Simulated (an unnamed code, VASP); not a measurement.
# One calculation of Fe, two programs

```
CELL_PARAMETERS angstrom
-1.37853 1.37853 1.37853
1.37853 -1.37853 1.37853
1.37853 1.37853 -1.37853
ATOMIC_POSITIONS crystal
Fe 0.00000 0.00000 0.00000
```

Alike in both runs: task single point; functional PBE; k mesh 22 × 22 × 22; occupations gaussian, width 0.05 eV; no spin polarisation.

|  | VASP | unnamed code |
| --- | --- | --- |
| version | VASP 6.6.1 | unnamed code |
| potentials or method | VASP PAW PBE potentials, release 64 (Fe) | scalar-relativistic, plane waves, PAW |
| plane-wave cutoff (eV) | 520 | 420 |
| valence electrons in the cell | 8 | 16 |

|  | VASP | unnamed code | unnamed code less VASP |
| --- | --- | --- | --- |
| gap on the k mesh at the Fermi level (eV) | none | none | - |
| pressure (GPa) | -0.3 | 0.3 | +0.59 |

A gap of «none» marks a metal or a gap that the smearing closes. The two sets of potentials don't hold the same shells in valence.

Caveats: the run has no spin polarisation. Spin polarisation is off, so any magnetic state and its effect on volume and gap are missing.

Time and hardware:

- unnamed code: 2.3 s of wall time on 1 thread of an Intel Xeon at 2.7 GHz, started by `dft run input.yaml --threads 1 --pin off --max-ram 2560MiB --backend cpu --events-out ev --progress --plain --runs-dir out`.

Each time is that of a single run on a shared host, so it is rough. A run may also have computed things that aren't shown. The unnamed code was a development build. These times show the scale of the cost.
